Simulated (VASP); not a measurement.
# TePt (R-3m) in VASP: notebook

One crystal, TePt, is run at these levels: PBEsol, PBE; tasks: equation of state.

Everything below comes from runs of VASP 6.6.1. Logs are shortened: lines on timing, memory, paths and dates and some standing lists are left out, and cuts for length are marked.

## (1) The crystal as given

Symmetry: R-3m, No. 166, trigonal system. Conventional cell: a = 3.963 Å, b = 3.963 Å, c = 19.983 Å, α = 90.00°, β = 90.00°, γ = 120.00°. Pt (site symmetry 3m) has 3 Te at 2.59 Å and 3 Pt at 2.72 Å as nearest neighbours. Te (site symmetry 3m) is surrounded by 3 Pt at 2.59 Å.

## (2) Equation of state, PBEsol, 21.29 Å³/atom (volume scaled by 0.94)

Input file INCAR:

```
  PREC = Accurate
  ENCUT = 520
  EDIFF = 1E-7
  ISMEAR = -1
  SIGMA = 0.05
  LREAL = False
  LASPH = True
  NELM = 80
  ALGO = Normal
  ISIF = 2
  LWAVE = False
  LCHARG = False
  GGA = PS
  NBANDS = 24
```

Input file KPOINTS:

```
Automatic mesh
0
Gamma
  8 8 8
```

Input file POSCAR:

```
TePt
1.0
    1.9411146507      1.1207030661      6.5250558655
   -1.9411146507      1.1207030661      6.5250558655
    0.0000000000     -2.2414061323      6.5250558655
Pt Te
2 2
Direct
    0.1296666667      0.1296666667      0.1296666667
    0.8703333333      0.8703333333      0.8703333333
    0.4020000000      0.4020000000      0.4020000000
    0.5980000000      0.5980000000      0.5980000000
```

Potentials or basis: VASP PAW PBE potentials, release 64 (Pt, Te).

On the command line:

```sh
$ cat potpaw_PBE.64/Pt/POTCAR potpaw_PBE.64/Te/POTCAR > POTCAR
$ mpirun -np 1 vasp_std > vasp.out
```

OUTCAR:

```text
PREC = Accurate
   ENCUT = 520
   EDIFF = 1E-7
   ISMEAR = -1
   LREAL = False
   LASPH = True
   NELM = 80
   ISIF = 2
   GGA = PS

 Found     65 irreducible k-points:

 Following reciprocal coordinates:
            Coordinates               Weight
  0.000000  0.000000  0.000000      1.000000
  0.125000  0.000000 -0.000000      6.000000
  0.250000  0.000000 -0.000000      6.000000
  0.375000 -0.000000 -0.000000      6.000000
  0.500000  0.000000 -0.000000      3.000000
  0.125000  0.125000 -0.000000      6.000000
   k-points           NKPTS =     65   k-points in BZ     NKDIM =     65   number of bands    NBANDS=     24
   number of dos      NEDOS =    301   number of ions     NIONS =      4
   total plane-waves  NPLWV = 157464
   dimension x,y,z NGX =    54 NGY =   54 NGZ =   54
   dimension x,y,z NGXF=   108 NGYF=  108 NGZF=  108
   ions per type =               2   2
   NGX,Y,Z   is equivalent  to a cutoff of  13.01, 13.01, 13.01 a.u.
   NGXF,Y,Z  is equivalent  to a cutoff of  26.02, 26.02, 26.02 a.u.
 SYSTEM =  unknown system
   PREC   = accura    normal or accurate (medium, high low for compatibility)
   ISTART =      0    job   : 0-new  1-cont  2-samecut
   ICHARG =      2    charge: 1-file 2-atom 10-const
   ISPIN  =      1    spin polarized calculation?
   LNONCOLLINEAR =      F non collinear calculations
   LSORBIT =      F    spin-orbit coupling
   LASPH  =      T    aspherical Exc in radial PAW
   ENCUT  =  520.0 eV  38.22 Ry    6.18 a.u.  12.83 12.83 12.83*2*pi/ulx,y,z
   NELM   =     80;   NELMIN=  2; NELMDL= -5     # of ELM steps
   EDIFF  = 0.1E-06   stopping-criterion for ELM
   LREAL  =      F    real-space projection
   EDIFFG = 0.1E-05   stopping-criterion for IOM
   NSW    =      0    number of steps for IOM
   IBRION =     -1    ionic relax: 0-MD 1-quasi-New 2-CG
   NFREE  =      0    steps in history (QN), initial steepest desc. (CG)
   ISIF   =      2    stress and relaxation
   ISYM   =      2    0-nonsym 1-usesym 2-fastsym
   POTIM  = 0.5000    time-step for ionic-motion
   TEBEG  =    0.0;   TEEND  =   0.0 temperature during run
   PSTRESS=    0.0 pullay stress
   NELECT =      32.0000    total number of electrons
   NUPDOWN=      -1.0000    fix difference up-down
   EMIN   =  10.00;   EMAX   =-10.00  energy-range for DOS
   EFERMI =   0.00;   METHOD = LEGACY
   ISMEAR =    -1;   SIGMA  =   0.05  broadening in eV -4-tet -1-fermi 0-gaus
   EFERMI_NEDOS =   21; number of points for ismear=-14 and -15
   IALGO  =     38    algorithm
   IMIX   =      4    mixing-type and parameters
     AMIX     =   0.40;   BMIX     =  1.00
     AMIX_MAG =   1.60;   BMIX_MAG =  1.00
  volume/ion in A,a.u.               =      21.29       143.69
  Fermi-wavevector in a.u.,A,eV,Ry     =   1.181315  2.232362 18.987002  1.395505
  Thomas-Fermi vector in A             =   2.317591
   LORBIT       =      0    0 simple, 1 ext, 2 COOP (PROOUT), +10 PAW based schemes
   GGA     = PS    functional components
   LHFCALC =     F    Hartree Fock is set to
   AEXX    =    0.0000 exact exchange contribution
   IVDW    =     0    specifies the selected vdW correction
   LEPSILON=     F    determine dielectric tensor
   LRPA    =     F    only Hartree local field effects (RPA)
 non-spin polarized calculation
  energy-cutoff  :      520.00
  volume of cell :       85.17
 maximum number of plane-waves:      2307
 NGX is ok and might be reduce to    54
   NGX = 25   NGY = 25   NGZ = 25

 number of electron      32.0000000 magnetization

 Free energy of the ion-electron system (eV)
  ---------------------------------------------------
  ext. energy  EPLUGINS =         0.00000000
  ---------------------------------------------------
  free energy    TOTEN  =       -22.22519491 eV

  energy without entropy =      -22.20968207  energy(sigma->0) =      -22.21743849

 E-fermi :   9.2469     XC(G=0): -11.3485

 val. band max:        9.2364352843   @ k =   0.5000   0.5000   0.3750
 cond. band min:       9.2540906993   @ k =   0.2500   0.1250  -0.0000
 fundamental gap:      0.0176554150
 Fermi energy:         9.2469205499

 k-point     1 :       0.0000    0.0000    0.0000
  band No.  band energies     occupation
      1      -4.6129      2.00000
      2      -2.8636      2.00000
      3       1.9347      2.00000
      4       3.2504      2.00000
      5       3.2504      2.00000
      6       3.9548      2.00000
[... 16 lines left out ...]
     23      15.6742      0.00000
     24      17.0922      0.00000

 k-point     2 :       0.1250    0.0000   -0.0000
  band No.  band energies     occupation
      1      -4.4342      2.00000
      2      -2.8035      2.00000
      3       2.1042      2.00000
      4       3.2888      2.00000
      5       3.3344      2.00000
      6       3.7524      2.00000
[... 16 lines left out ...]
     23      16.1493      0.00000
     24      16.2043      0.00000

 k-point     3 :       0.2500    0.0000   -0.0000
  band No.  band energies     occupation
      1      -3.9527      2.00000
      2      -2.6302      2.00000
      3       2.3999      2.00000
      4       2.9014      2.00000
      5       3.4402      2.00000
      6       3.9347      2.00000
[... 16 lines left out ...]
     23      17.0407      0.00000
     24      17.3503      0.00000

 k-point     4 :       0.3750   -0.0000   -0.0000
  band No.  band energies     occupation
      1      -3.3482      2.00000
      2      -2.4460      2.00000
      3       2.2155      2.00000
      4       2.5276      2.00000
      5       3.6902      2.00000
      6       4.5404      2.00000
[... 16 lines left out ...]
     23      17.7121      0.00000
     24      18.2526      0.00000

 k-point     5 :       0.5000    0.0000   -0.0000
  band No.  band energies     occupation
      1      -3.0020      2.00000
      2      -2.4232      2.00000
      3       2.1488      2.00000
      4       2.3682      2.00000
      5       3.8595      2.00000
      6       4.3992      2.00000
[... 16 lines left out ...]
     23      18.3654      0.00000
     24      18.5385      0.00000

 k-point     6 :       0.1250    0.1250   -0.0000
  band No.  band energies     occupation
      1      -4.4180      2.00000
      2      -2.8393      2.00000
      3       2.1675      2.00000
      4       3.3035      2.00000
      5       3.3097      2.00000
      6       3.7717      2.00000
[... 16 lines left out ...]
     23      16.1840      0.00000
     24      16.5135      0.00000

 [... further k-points ...]

------------------------ aborting loop because EDIFF is reached ----------------------------------------

  FORCE on cell =-STRESS in cart. coord.  units (eV):
  Direction    XX          YY          ZZ          XY          YZ          ZX
  --------------------------------------------------------------------------------------
  -------------------------------------------------------------------------------------
  Total        5.2989127      5.2989127      3.6751110      0.0000000     -0.0000000      0.0000000
  in kB       99.6827732     99.6827732     69.1359311      0.0000000     -0.0000000      0.0000000
  external PRESSURE =      89.5004925 kB  Pullay stress =       0.0000000 kB

 VOLUME and BASIS-vectors are now :
 -----------------------------------------------------------------------------
  energy-cutoff  :      520.00
  volume of cell :       85.17
      direct lattice vectors                 reciprocal lattice vectors
     1.941114651  1.120703066  6.525055865     0.257583961  0.148716169  0.051085131
    -1.941114651  1.120703066  6.525055865    -0.257583961  0.148716169  0.051085131
     0.000000000 -2.241406132  6.525055865     0.000000000 -0.297432338  0.051085131

 POSITION                                       TOTAL-FORCE (eV/Angst)
 -----------------------------------------------------------------------------------
      0.00000     -0.00000      2.53825         0.000000     -0.000000      0.222553
      0.00000     -0.00000     17.03692         0.000000      0.000000     -0.222553
      0.00000     -0.00000      7.86922         0.000000      0.000000     -0.931159
      0.00000     -0.00000     11.70595         0.000000     -0.000000      0.931159
 -----------------------------------------------------------------------------------
    total drift:                                0.000000     -0.000000      0.000000

  FREE ENERGIE OF THE ION-ELECTRON SYSTEM (eV)
  ---------------------------------------------------
  free  energy   TOTEN  =       -22.2251949081 eV

  energy  without entropy=      -22.2096820675  energy(sigma->0) =      -22.21743849
```

It took 4 min on 1 thread of Intel Xeon Platinum 8488C (Sapphire Rapids), shared host; peak memory 0.44 GiB.

What came out:

```yaml
Free_energy: -22.2252 eV
Pressure: 9.0 GPa
Largest_force: 0.931 eV/Å
Band_gap_on_the_k_mesh: none (metal or under the smearing width)
```

Caveat: the PAW data sets were made with another functional, which shifts forces and pressure a little.

## (3) Equation of state, PBEsol, 21.75 Å³/atom (volume scaled by 0.96)

INCAR is that of step 2.

KPOINTS is that of step 2.

Input file POSCAR:

```
TePt
1.0
    1.9547849226      1.1285956013      6.5710084772
   -1.9547849226      1.1285956013      6.5710084772
    0.0000000000     -2.2571912026      6.5710084772
Pt Te
2 2
Direct
    0.1296666667      0.1296666667      0.1296666667
    0.8703333333      0.8703333333      0.8703333333
    0.4020000000      0.4020000000      0.4020000000
    0.5980000000      0.5980000000      0.5980000000
```

Potentials or basis: VASP PAW PBE potentials, release 64 (Pt, Te).

On the command line:

```sh
$ cat potpaw_PBE.64/Pt/POTCAR potpaw_PBE.64/Te/POTCAR > POTCAR
$ mpirun -np 1 vasp_std > vasp.out
```

Run time: 4.2 min. Hardware: 1 thread of Intel Xeon Platinum 8488C (Sapphire Rapids), shared host; peak memory 0.44 GiB.

The run converged. Its results:

- Free energy: -22.3066 eV
- Pressure: 5.4 GPa
- Largest force: 0.620 eV/Å
- Band gap on the k mesh: none (metal or under the smearing width)

Caveat: the PAW data sets were made with another functional, which shifts forces and pressure a little.

## (4) Equation of state, PBEsol, 22.20 Å³/atom (volume scaled by 0.98)

INCAR is that of step 3.

KPOINTS is that of step 3.

Input file POSCAR:

```
TePt
1.0
    1.9682666240      1.1363792652      6.6163272091
   -1.9682666240      1.1363792652      6.6163272091
    0.0000000000     -2.2727585304      6.6163272091
Pt Te
2 2
Direct
    0.1296666667      0.1296666667      0.1296666667
    0.8703333333      0.8703333333      0.8703333333
    0.4020000000      0.4020000000      0.4020000000
    0.5980000000      0.5980000000      0.5980000000
```

On the command line:

```sh
$ cat potpaw_PBE.64/Pt/POTCAR potpaw_PBE.64/Te/POTCAR > POTCAR
$ mpirun -np 1 vasp_std > vasp.out
```

Run time: 4.8 min. Hardware: 1 thread of Intel Xeon Platinum 8488C (Sapphire Rapids), shared host; peak memory 0.42 GiB.

It converged, with:

| Quantity | Value |
| --- | --- |
| Free energy | -22.3502 eV |
| Pressure | 2.3 GPa |
| Largest force | 0.336 eV/Å |
| Band gap on the k mesh | none (metal or under the smearing width) |

Caveat: the PAW data sets were made with another functional, which shifts forces and pressure a little.

(Continued in part 2 of 2.)
